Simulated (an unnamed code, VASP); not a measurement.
# Cross-check of TaSnO3 between VASP and the unnamed code, part 2 of 2

Wanted: the spread between two codes on one cell, functional and k mesh. The cell is taken from a series of runs on this material, whose earlier steps may have relaxed, scaled, displaced or heated it; both programs get it as it stands.

VASP 6.6.1 and the unnamed code.

So far: Starting point; VASP: relaxation of cell and atoms, PBEsol.

## 3. The unnamed code: relaxation of cell and atoms, PBEsol

Level of this step: the unnamed code beside VASP: Kohn-Sham DFT, plane waves, PBEsol (unnamed code).

The unnamed code runs on its PAW soft_1 files.

The same cell, functional, mesh and smearing now go to the unnamed code, which takes its cutoff from its data sets.

The input, input.yaml:

```yaml
crystal:
  lattice:
    - [4.0241795569, 0.0, 0.0]
    - [0.0, 4.0241795569, 0.0]
    - [0.0, 0.0, 8.0483591139]
  atoms:
    - { symbol: Ta, position: [0.5, 0.5, 0.25] }
    - { symbol: Ta, position: [0.5, 0.5, 0.75] }
    - { symbol: Sn, position: [-0.0386571945, -0.0386571945, 0.0] }
    - { symbol: Sn, position: [0.0386571945, 0.0386571945, 0.5] }
    - { symbol: O, position: [0.0, 0.5, 0.25] }
    - { symbol: O, position: [0.0, 0.5, 0.75] }
    - { symbol: O, position: [0.5, 0.0, 0.25] }
    - { symbol: O, position: [0.5, 0.0, 0.75] }
    - { symbol: O, position: [0.4896891427, 0.4896891427, 0.5] }
    - { symbol: O, position: [0.5103108573, 0.5103108573, 0.0] }
kpoints:
  mp_grid: { grid: [10, 10, 6] }
hamiltonian:
  xc: pbesol
  pseudopotentials: { kind: paw, paw: { folder: soft_1 }, xc_functional: pbe }
scf:
  occupations: { method: methfessel_paxton, width: 0.2 }
output:
  forces: true
  stress: true
  eigenvalues: true
  write_density: true
  write_potential: true
  elf: true
  volumetric_format: npy
relax:
  adjacent_minimum: "off"
  f_tol: 0.002
  max_steps: 120
  cell: { stress_tol: 0.03 }
```

Started as:

```console
dft run input.yaml --threads 4 --pin off --max-ram 10240MiB --backend cpu --events-out ev --progress --plain --runs-dir out
```

Numbers of over 12 decimals in the logs are rounded to 6 here.

Output:

```text
Engine: dft, aarch64-unknown-linux-gnu
Pseudopotentials: kind: paw
Pseudopotential: Ta, paw, valence charge 13, recommended cutoff 420 eV (normal), soft_1/Ta.paw
Pseudopotential: Sn, paw, valence charge 14, recommended cutoff 420 eV (normal), soft_1/Sn.paw
Pseudopotential: O, paw, valence charge 6, recommended cutoff 420 eV (normal), soft_1/O.paw
Functional definition: PBEsol
  exchange = pbesol_x
  correlation = pbesol_c
Crystal: 10 atoms, lattice volume = 130.335 Å³
Basis set: ecut = 420 eV, 2547 PW (Γ), exchange–correlation on 54×54×108 points (8 copies of the dense FFT grid, shifted against one another)
Bands: 55, of which v1, the nominal top of the filled ones, is band 45 counted from 1 (44 counted from 0)
Symmetry: 8 space group operations
Space group: Cmcm (ITA 63), of the structure as read, at distance tolerance 5.1e-5 Å
k-points: 124 of 600
Non-local potential: Ta, projectors of the file, l = 0: 3, l = 1: 2, l = 2: 2, l = 3: 1
Non-local potential: Sn, projectors of the file, l = 0: 2, l = 1: 2, l = 2: 2, l = 3: 1
Non-local potential: O, projectors of the file, l = 0: 2, l = 1: 2, l = 2: 1
PAW form: soft (Blöchl's): semilocal exchange-correlation on the pseudo side does not see the compensation charge
PAW frozen core: Ta, regenerated for the run's functional, and the local potential with it (the file was generated under x = pbe(κ = 0.804, μ = 0.219515), c = pbe(β = 0.066725))
PAW frozen core: Sn, regenerated for the run's functional, and the local potential with it (the file was generated under x = pbe(κ = 0.804, μ = 0.219515), c = pbe(β = 0.066725))
PAW frozen core: O, regenerated for the run's functional, and the local potential with it (the file was generated under x = pbe(κ = 0.804, μ = 0.219515), c = pbe(β = 0.066725))
PAW one-centre angular grid: Ta, 590 points (default); XC on 64 Gauss nodes
PAW one-centre angular grid: Sn, 590 points (default); XC on 64 Gauss nodes
PAW one-centre angular grid: O, 110 points (default); XC on 64 Gauss nodes
Initial density: superposition of atomic densities (chi_scale 0.1, normalization cell, long waves kept (reshape's long-wave potential 0.00 eV rms))
Initial wavefunctions: pseudopotential atomic-orbital guess
Functional: x = pbesol(κ = 0.804, μ = 0.123457), c = pbesol(β = 0.046)
SCF iter   1: F=—  HF=-34884.860939 eV  |F-HF|=—  |Δ(HF+E_count)|=         —  Δρ=4.77e-2  dr2=2.63e0  ethr=3.10e-3  ⟨swp⟩=5.2  Hψ=23285  notcnv=0
preconditioner: auto → Kerker (q_TF=auto, 2.565 Å⁻¹)  [metal: Δε(μ)=0.001 eV  Ē_g=14.732 eV  σ=0.200 eV  W_gap=0.01  n_scr=38 (ndim 8)  ℏωp=28.0 eV  f_vac=0.000  D(μ)=4.74/eV (n_scr^D=38)]
SCF iter   2: F=—  HF=-34884.623214 eV  |F-HF|=—  |Δ(HF+E_count)|=   2.38e-1  S|Δr|=    0.00e0  Δρ=2.66e-2  dr2=9.73e-1  ethr=2.93e-3  ⟨swp⟩=2.0  Hψ=8693  notcnv=0  defer=311
SCF iter   3: F=—  HF=-34884.475959 eV  |F-HF|=—  |Δ(HF+E_count)|=   1.47e-1  S|Δr|=    0.00e0  Δρ=4.82e-3  dr2=3.36e-2  ethr=1.08e-3  ⟨swp⟩=2.9  Hψ=12511  notcnv=0  defer=311
SCF iter   4: F=—  HF=-34884.473272 eV  |F-HF|=—  |Δ(HF+E_count)|=   2.69e-3  S|Δr|=    0.00e0  Δρ=1.28e-3  dr2=2.57e-3  ethr=3.73e-5  ⟨swp⟩=1.2  Hψ=7996  notcnv=0  defer=277
SCF iter   5: F=—  HF=-34884.473674 eV  |F-HF|=—  |Δ(HF+E_count)|=   4.02e-4  S|Δr|=    0.00e0  Δρ=3.16e-4  dr2=1.72e-4  ethr=2.85e-6  ⟨swp⟩=2.5  Hψ=10575  notcnv=0  defer=277
SCF iter   6: F=—  HF=-34884.473705 eV  |F-HF|=—  |Δ(HF+E_count)|=   3.04e-5  S|Δr|=    0.00e0  Δρ=6.79e-5  dr2=4.58e-6  ethr=1.92e-7  ⟨swp⟩=2.0  Hψ=9057  notcnv=0  defer=277
SCF iter   7: F=—  HF=-34884.475040 eV  |F-HF|=—  |Δ(HF+E_count)|=   1.34e-3  S|Δr|=    0.00e0  Δρ=2.93e-5  dr2=8.46e-7  ethr=5.09e-9  ⟨swp⟩=2.1  Hψ=12249  notcnv=0  defer=277
SCF iter   8: F=-34884.475040 eV  HF=-34884.475040 eV  |F-HF|=1.77e-8  |Δ(HF+E_count)|=   2.96e-8  S|Δr|=    0.00e0  Δρ=6.13e-6  dr2=5.30e-8  ethr=1.11e-10  ⟨swp⟩=13.3  Hψ=51120  notcnv=0
SCF 1 converged in 8 iterations: F = -34884.475040 eV  dr2 = 5.30e-8
  greatest PAW one-centre occupation: 0.999 electrons in one spin orbital (limit 2), on the Ta atom at site 1 (counted from 0), in its partial waves of l = 0
relax step   1: F+E_penalty+E_count = -34884.47504028 eV  Δ(F+E_penalty+E_count) = +0.000e0 eV  max|allowed force component| = 1.053e-2 eV/Å  Δτ_max = 0.0000 Å  P = +0.704 GPa  Ω = 130.335 Å³  (8 SCF iters, dr2 threshold 1.00e-7 eV, accepted)
[...]
relax step   8: F+E_penalty+E_count = -34884.47827989 eV  Δ(F+E_penalty+E_count) = +4.177e-5 eV  max|allowed force component| = 2.774e-4 eV/Å  Δτ_max = 0.0004 Å  P = -0.006 GPa  Ω = 131.049 Å³  energy of the carried Pulay correction = -4.726e-5 eV  (5 SCF iters, dr2 threshold 4.83e-9 eV, accepted)
[...]
relax step   9: F+E_penalty+E_count = -34884.47834193 eV  Δ(F+E_penalty+E_count) = -6.204e-5 eV  max|allowed force component| = 2.750e-4 eV/Å  Δτ_max = 0.0000 Å  P = -0.006 GPa  Ω = 131.049 Å³  stress off target by 1.39e-2 GPa  SCF on the basis re-selected at this cell (its energy is not comparable with the rows above)  (5 SCF iters)
basis re-selected at this cell: Δ(F+E_penalty+E_count) = -6.204e-5 eV, ΔP = +0.000 GPa vs the last step (what re-selecting the basis moved, of the pressure what is left beyond the Pulay correction that the steps carried, after the strain that the cell walked since its last selection, with what the two solves' SCF thresholds leave and, on support functions, any second-order correction that the steps lacked; it is no m [...]
SCF converged after 5 iterations
Stability not checked: this state was not tested for a lower state beside it, because cold or Methfessel-Paxton smearing, or corrected tetrahedra, fill the levels in a way that the test cannot read (fill_not_monotonic; see scf.lower_state_search)
Free energy (F): -34884.478342 eV
Harris-Foulkes:  -34884.478342 eV  (|F-HF|=1.46e-11)
Internal energy: -34884.473580 eV  (E = F + TS)
E sigma→0 (E₀):  -34884.477152 eV
Entropy (-TS):   -0.004762 eV (-0.476 meV/atom)
Fermi energy:    13.681285 eV
--- Per-component energies (eV) ---
  E_band       = -439.751465
  E_kinetic    = 2120.022014
  E_local      = -5001.314531  (includes V_loc(G=0)·N_el)
  E_nonlocal   = 595.156592
  E_hartree    = 2061.725422
  E_xc         = -1310.085868
  E_vxc        = -1170.080573  (∫ρ·V_xc dr)
  E_paw        = -25890.225520  (= ΣΔE_a)
  E_vpaw       = -1106.991252  (= ΣTr[D̂ρ^β])
  E_aug_tail   = 0.005421  (compensation charges beyond the density's cutoff)
  E_ewald      = -7460.965942
  E_core_change = 1.208832  (= ΣΔE_core)
  E_smearing   = -0.004762  (= −TS)
  E_closure    = 0.000000  (closes the sum)
  Σ components = -34884.478342   (vs F -34884.478342, Δ=0.00e0)
--- Forces (eV/Å), atoms counted from 1 ---
  atom   1  Ta     0.00000000    -0.00000000     0.00000000
  atom   2  Ta     0.00000000     0.00000000     0.00000000
  atom   3  Sn    -0.00019024    -0.00019024    -0.00000000
  atom   4  Sn     0.00019024     0.00019024     0.00000000
  atom   5  O      0.00000000     0.00000000     0.00000000
  atom   6  O      0.00000000     0.00000000     0.00000000
  atom   7  O      0.00000000     0.00000000     0.00000000
  atom   8  O      0.00000000    -0.00000000     0.00000000
  atom   9  O      0.00027497     0.00027497    -0.00000000
  atom  10  O     -0.00027497    -0.00027497     0.00000000
  max |Σ_I F_I| component: 1.39e-17 eV/Å
--- Stress (GPa, compression-positive) ---
       -0.001940      -0.007232       0.000000
       -0.007232      -0.001940      -0.000000
        0.000000      -0.000000      -0.013905
  P = ⅓ Tr σ = -0.0059 GPa (-0.059 kbar)
--- Band table (eV; the first three rows and the last of 124) ---
  k-point 0: bands = [... 41 lower, 9.2810, 9.3398, 10.8675, 12.5560, 12.8741, 12.8902, 13.0522, 13.2005, ... 6 higher]
  k-point 1: bands = [... 41 lower, 9.2749, 9.3084, 10.5746, 12.7532, 12.8811, 13.0765, 13.0985, 13.4793, ... 6 higher]
  k-point 2: bands = [... 41 lower, 9.2592, 9.2838, 9.9879, 12.8995, 12.9189, 13.4513, 13.5511, 14.1615, ... 6 higher]
  k-point 123: bands = [... 41 lower, 9.2880, 9.9631, 9.9631, 15.0495, 15.0495, 15.0940, 15.0940, 15.8093, ... 6 higher]
--- Relaxed structure (7 steps of the walk, 7 accepted, 2 SCFs on fresh bases) ---
  F+E_penalty+E_count = -34884.47834193 eV   max|allowed force component| = 2.750e-4 eV/Å   (the final SCF, on the basis selected at the relaxed cell)
  cell:  # Å, volume = 131.0493 Å³
    - [4.024975, -0.00712986, 0]
    - [-0.00712986, 4.024975, 0]
    - [0, 0, 8.089277]
  atoms:
    - { symbol: Ta, position: [0.5, 0.5, 0.250000] }
    - { symbol: Ta, position: [0.5, 0.5, 0.750000] }
    - { symbol: Sn, position: [-0.048356, -0.048356, 0] }
    - { symbol: Sn, position: [0.048356, 0.048356, 0.500000] }
    - { symbol: O, position: [1.0842021724855003e-19, 0.5, 0.250000] }
    - { symbol: O, position: [1.0842021724854922e-19, 0.5, 0.750000] }
    - { symbol: O, position: [0.5, 2.1684043449710103e-19, 0.250000] }
    - { symbol: O, position: [0.5, 2.1684043449710127e-19, 0.750000] }
    - { symbol: O, position: [0.489511, 0.489511, 0.500000] }
    - { symbol: O, position: [0.510489, 0.510489, 0] }
```

Wall time 2.1 min (4 threads of Arm Neoverse V2, shared host); peak memory 0.98 GiB.

In the SCF lines HF is the Harris–Foulkes energy and dr2 the Hartree energy of the density residual, in eV; the loop may stop once dr2 is under the threshold and the program's other checks hold. Hψ counts applications of the Hamiltonian.

## 4. Differences

Known differences besides the potentials themselves: the data sets hold 90 valence electrons in the unnamed code (on its PAW soft_1 files) and 86 in VASP; the cutoff is 420 eV in the unnamed code and 600 eV in VASP; the unnamed code makes its cores anew for this functional, VASP keeps those of its PBE data sets; the unnamed code adds a Pulay correction to the stress that steers its cell, VASP none. Total energies have different zeros and are not compared.

Compared:

| quantity | unnamed code | VASP | difference |
| --- | --- | --- | --- |
| volume (Å³) | 131.05 | 131.33 | -0.22 % |
| edge a after relaxation, in the typed setting (Å) | 4.025 | 4.028 | -0.08 % |
| edge c after relaxation, in the typed setting (Å) | 8.089 | 8.095 | -0.07 % |

## 5. Results

| Property | Result |
| --- | --- |
| difference in volume (relaxation of cell and atoms, PBEsol) | -0.22 % |

**Reading.** The difference in volume is -0.22 % (relaxation of cell and atoms, PBEsol), within the 1.2 % picked in this series as the mark of a large difference, as far as the stopping tolerances let one tell. The data sets hold unlike numbers of valence electrons (90 in the unnamed code and 86 in VASP), so part of the differences may come from the potentials. How closely two codes agree says nothing of how well the functional describes the real material.

[Lines on the potential files, build, host, timing and source positions are cut from VASP's logs without a mark.]

[Logs are printed without paths, hosts, clocks, repeated set-up lines and the standing remarks that a program may print on its own settings, such as how far it seeks lower states.]

[Hosts, paths, dates, database ids (printed as entryN), source tags and the programs' standing remarks are cut or masked in the printed files.]

[VASP runs that did not converge can be left out without a line of their own.]
